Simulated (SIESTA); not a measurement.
SiO2 in SIESTA: the effect of functional

SiO2:

```
Si O
1.0
     4.91656    0.00000    0.00000
    -2.45828    4.25786    0.00000
     0.00000    0.00000    5.43163
Si O
3 6
Direct
  0.46880 0.00000 0.66667
  0.53120 0.53120 0.00000
  0.00000 0.46880 0.33333
  0.73144 0.14454 0.45218
  0.85546 0.58690 0.11885
  0.41310 0.26856 0.78551
  0.26856 0.41310 0.21449
  0.58690 0.85546 0.88115
  0.14454 0.73144 0.54782
```

The cell comes from a database or a generator and needn't be the stable form of this composition.

Alike in all runs:

| Quantity | Value |
| --- | --- |
| Program | SIESTA 5.4.2 |
| Task | band structure |
| Basis | DZP (energy shift 0.003 Ry) |
| Grid cutoff | 800 Ry |
| Energy shift | 0.003 Ry |
| k mesh | 6 × 6 × 5 |
| Occupations | fermi-dirac, width 0.05 eV |
| Spin | no spin polarisation |

```csv
functional,potentials or basis,gap on the mesh (eV),pressure (GPa),largest force (eV/Å)
LDA,PseudoDojo 0.4 standard (LDA files),5.88,-0.8,0.24
PBEsol,PseudoDojo 0.4 standard (PBEsol files),5.93,4.5,0.54
AM05,PseudoDojo 0.4 standard (PBEsol files),6.05,5.1,0.51
WC,PseudoDojo 0.4 standard (PBEsol files),5.98,4.7,0.53
PBE,PseudoDojo 0.4 standard (PBE files),6.03,7.7,0.66
PW91,PseudoDojo 0.4 standard (PBE files),6.05,7.6,0.64
revPBE,PseudoDojo 0.4 standard (PBE files),6.20,8.9,0.66
RPBE,PseudoDojo 0.4 standard (PBE files),6.22,9.2,0.66
BLYP,PseudoDojo 0.4 standard (PBE files),?,?,?
```

Q: What does the run with functional BLYP give?

A: gap on the mesh 6.12 eV; pressure 10.5 GPa; largest force 0.71 eV/Å.

Caveats: the basis of atomic orbitals isn't converged, which shifts pressures, moduli and gaps; the potentials were made for another functional, which shifts forces and pressure (some runs).

Run times: 9 timed runs behind this (inputs of 9 atoms) took 1.9 to 2 min of wall time each (median 1.9 min), on one thread of AMD EPYC 7R43 (Zen 3). For example: WC band structure, 1.9 min; PBE band structure, 1.9 min; revPBE band structure, 1.9 min; AM05 band structure, 2 min; RPBE band structure, 2 min; PW91 band structure, 2 min. This isn't a like-for-like benchmark. The hosts were shared with other jobs, which can slow a run.
